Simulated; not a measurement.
**CaMn$_{2}$P$_{2}$: what changed settings do**

All trials start from this input:

```yaml
crystal:
  lattice:
    - [3.7945547274, 0.0, 0.0]
    - [-1.8972773637, 3.28618079, 0.0]
    - [0.0, 0.0, 6.781744]
  atoms:
    - { symbol: Ca, position: [0.0, 0.0, 0.0] }
    - { symbol: Mn, position: [0.33333333, 0.66666667, 0.61665], spin: 4.0 }
    - { symbol: Mn, position: [0.66666667, 0.33333333, 0.38335], spin: 4.0 }
    - { symbol: P, position: [0.66666667, 0.33333333, 0.718005] }
    - { symbol: P, position: [0.33333333, 0.66666667, 0.281995] }
basis:
  ecutwfc: 420
kpoints:
  mp_grid: { grid: [6, 6, 2] }
hamiltonian:
  xc: pbe
scf:
  occupations: { method: gaussian, width: 0.1 }
  lower_state_search: "off"
output:
  forces: true
  stress: true
  eigenvalues: true
  populations: true
magnetization:
  spin_polarized: true
```

Command:

```bash
dft run input.yaml --threads 1 --pin off --max-ram 1331MiB --backend cpu --events-out ev --progress --plain --runs-dir out
```

The run converges in 12 SCF iterations on 14 irreducible k-points: pressure -0.25 GPa, largest force 0.066 eV/Å, no gap, cell moment 3.96 μB.

The inputs are trials, many of them unsound on purpose. Their numbers show the effect of the settings and aren't properties of the material. Each trial's input is given as a difference from the reference's; energies are extrapolated to zero smearing where there is one, and pressure is positive in compression.

Problem. Trial 1:

```diff
 crystal:
   atoms:
-    - { symbol: Mn, position: [0.33333333, 0.66666667, 0.61665], spin: 4.0 }
-    - { symbol: Mn, position: [0.66666667, 0.33333333, 0.38335], spin: 4.0 }
+    - { symbol: Mn, position: [0.3333333333, 0.6666666667, 0.61665], spin: 2.09 }
+    - { symbol: Mn, position: [0.6666666667, 0.3333333333, 0.38335], spin: 2.09 }
 kpoints:
-  mp_grid: { grid: [6, 6, 2] }
+  mp_grid: { grid: [3, 3, 1] }
 hamiltonian:
+  hubbard: { sites: [{ species: Mn, l: d, u_eff: 0.69 }], projectors: atomic }
 scf:
+  eigensolver: { kind: davidson }
+  max_iter: 94
```

What does the program give?

Solution. The run converges in 22 SCF iterations on 3 irreducible k-points: pressure 5.40 GPa, largest force 0.602 eV/Å, no gap, cell moment 5.67 μB. It warns that the count of filled bands differs between k-points. Under a U the state reached may not be the lowest.

Problem. Trial 2 (origin moved):

```diff
 crystal:
   atoms:
-    - { symbol: Ca, position: [0.0, 0.0, 0.0] }
-    - { symbol: Mn, position: [0.33333333, 0.66666667, 0.61665], spin: 4.0 }
-    - { symbol: Mn, position: [0.66666667, 0.33333333, 0.38335], spin: 4.0 }
-    - { symbol: P, position: [0.66666667, 0.33333333, 0.718005] }
-    - { symbol: P, position: [0.33333333, 0.66666667, 0.281995] }
+    - { symbol: Ca, position: [0.839, 0.832, 0.589] }
+    - { symbol: Mn, position: [1.1723333333, 1.4986666667, 1.20565], spin: 2.09 }
+    - { symbol: Mn, position: [1.5056666667, 1.1653333333, 0.97235], spin: 2.09 }
+    - { symbol: P, position: [1.5056666667, 1.1653333333, 1.307005] }
+    - { symbol: P, position: [1.1723333333, 1.4986666667, 0.870995] }
 basis:
-  ecutwfc: 420
+  xc_grid: 2
 kpoints:
-  mp_grid: { grid: [6, 6, 2] }
+  mp_grid: { grid: [3, 3, 1] }
 hamiltonian:
+  pseudopotentials: { kind: nc }
 scf:
+  n_extra_bands: 30
```

What happens?

Solution. The run converges in 14 SCF iterations on 3 irreducible k-points: at 1306 eV, the cutoff that these potentials take when none is typed, pressure -0.32 GPa, largest force 0.356 eV/Å, no gap, cell moment 3.92 μB.

Problem. Trial 3:

```diff
 crystal:
   lattice:
-    - [3.7945547274, 0.0, 0.0]
-    - [-1.8972773637, 3.28618079, 0.0]
-    - [0.0, 0.0, 6.781744]
+    - [3.2679354644, -0.1212622088, -0.1711889613]
+    - [-1.7389838856, 3.0725346884, 0.05848447]
+    - [-0.3059541354, -0.0559473637, 7.0471668758]
   atoms:
-    - { symbol: Mn, position: [0.33333333, 0.66666667, 0.61665], spin: 4.0 }
-    - { symbol: Mn, position: [0.66666667, 0.33333333, 0.38335], spin: 4.0 }
+    - { symbol: Mn, position: [0.3333333333, 0.6666666667, 0.61665], spin: 2.09 }
+    - { symbol: Mn, position: [0.6666666667, 0.3333333333, 0.38335], spin: 2.09 }
 basis:
-  ecutwfc: 420
+  ecutwfc: 40
 hamiltonian:
-  xc: pbe
+  xc: pbe+u
 scf:
+  n_extra_bands: 2
+  max_iter: 52
```

What happens?

Solution. The program refuses the input:

```text
Error: YAML parse error: error: line 17 column 7: hamiltonian.xc: unknown variant `pbe+u`, expected one of `lda`, `lda-pw`, `pw92`, `pbe`, `pbesol`, `rpbe`, `revpbe`, `blyp`, `pbe0`, `revpbe0`, `b3lyp`, `b3lyp5`, `hse06`, `wpbeh`, `hiss`, `lc_wpbe`, `cam_b3lyp`, `hf`, `r2scan` …
```

Next try, with these keys changed back:

```diff
 hamiltonian:
-  xc: pbe+u
+  xc: pbe
```

The program refuses the input:

```text
Error: inconsistent input (scf.n_extra_bands): n_bands = 27 cannot host the net starting moment |Σ_I m_I| = 4.1800 μB: with N_el = 50 the majority spin channel must hold (N_el + |M|)/2 = 27.0900 electrons at no more than one per band — at least 28 bands (27 bands cap the reachable moment at 2·n_bands − N_el = 4.0000 μB) …
```

Next try, with these keys changed back:

```diff
 scf:
-  n_extra_bands: 2
```

The run converges in 25 SCF iterations on 40 irreducible k-points: energy 529 eV per atom above the reference, pressure -2918 GPa (unreliable at so low a cutoff), largest force 103.151 eV/Å (unreliable too), no gap, cell moment 0.00 μB. It warns that the cutoff lies under the recommended one, 420 eV for these potentials; that the starting moments were lost.

Problem. Trial 4:

```diff
 crystal:
   atoms:
-    - { symbol: Mn, position: [0.33333333, 0.66666667, 0.61665], spin: 4.0 }
-    - { symbol: Mn, position: [0.66666667, 0.33333333, 0.38335], spin: 4.0 }
+    - { symbol: Mn, position: [0.3333333333, 0.6666666667, 0.61665], spin: 2.09 }
+    - { symbol: Mn, position: [0.6666666667, 0.3333333333, 0.38335], spin: 2.09 }
 kpoints:
-  mp_grid: { grid: [6, 6, 2] }
+  mp_grid: { kspacing: 1.4 }
 hamiltonian:
-  xc: pbe
+  xc: pw92
 scf:
-  occupations: { method: gaussian, width: 0.1 }
+  occupations: { method: gaussian, width: "0.005 Ry" }
```

What does the program give?

Solution. The run converges in 14 SCF iterations on 2 irreducible k-points: pressure -7.83 GPa, largest force 0.562 eV/Å, no gap, cell moment 4.50 μB.

Problem. Trial 5:

```diff
 crystal:
   atoms:
-    - { symbol: Mn, position: [0.33333333, 0.66666667, 0.61665], spin: 4.0 }
-    - { symbol: Mn, position: [0.66666667, 0.33333333, 0.38335], spin: 4.0 }
+    - { symbol: Mn, position: [0.3333333333, 0.6666666667, 0.61665], spin: 2.09 }
+    - { symbol: Mn, position: [0.6666666667, 0.3333333333, 0.38335], spin: 2.09 }
 basis:
+  precision: f64
 kpoints:
-  mp_grid: { grid: [6, 6, 2] }
+  mp_grid: { grid: [3, 3, 1], shift: [0.5, 0.5, 0] }
```

What happens?

Solution. The run converges in 13 SCF iterations on 4 irreducible k-points: energy 35.0 meV per atom below the reference, pressure 0.79 GPa, largest force 0.527 eV/Å, no gap, cell moment 4.44 μB. It warns that the mesh lowers the symmetry.

Problem. Trial 6:

```diff
 crystal:
   atoms:
-    - { symbol: Mn, position: [0.33333333, 0.66666667, 0.61665], spin: 4.0 }
-    - { symbol: Mn, position: [0.66666667, 0.33333333, 0.38335], spin: 4.0 }
+    - { symbol: Mn, position: [0.3333333333, 0.6666666667, 0.61665], spin: 2.09 }
+    - { symbol: Mn, position: [0.6666666667, 0.3333333333, 0.38335], spin: 2.09 }
 kpoints:
-  mp_grid: { grid: [6, 6, 2] }
+  mp_grid: { kspacing: 0.67 }
 scf:
+  convergence: { dr2_threshold: "1e-6 eV" }
```

What does the program give?

Solution. The run converges in 12 SCF iterations on 6 irreducible k-points: energy 23.9 meV per atom above the reference, pressure -0.32 GPa, largest force 0.111 eV/Å, no gap, cell moment 3.81 μB. It warns that the SCF threshold is loose for the forces; that the SCF threshold is loose for the stress.

Wall time of the runs with 5 atoms in the input, where recorded: LDA single point, 3.9 s; PBE single point (5 runs), 6.6 to 23 s each; PBE+U single point, 9.6 s. They ran on one thread (processor not recorded). This isn't a like-for-like benchmark. The program was a development build.
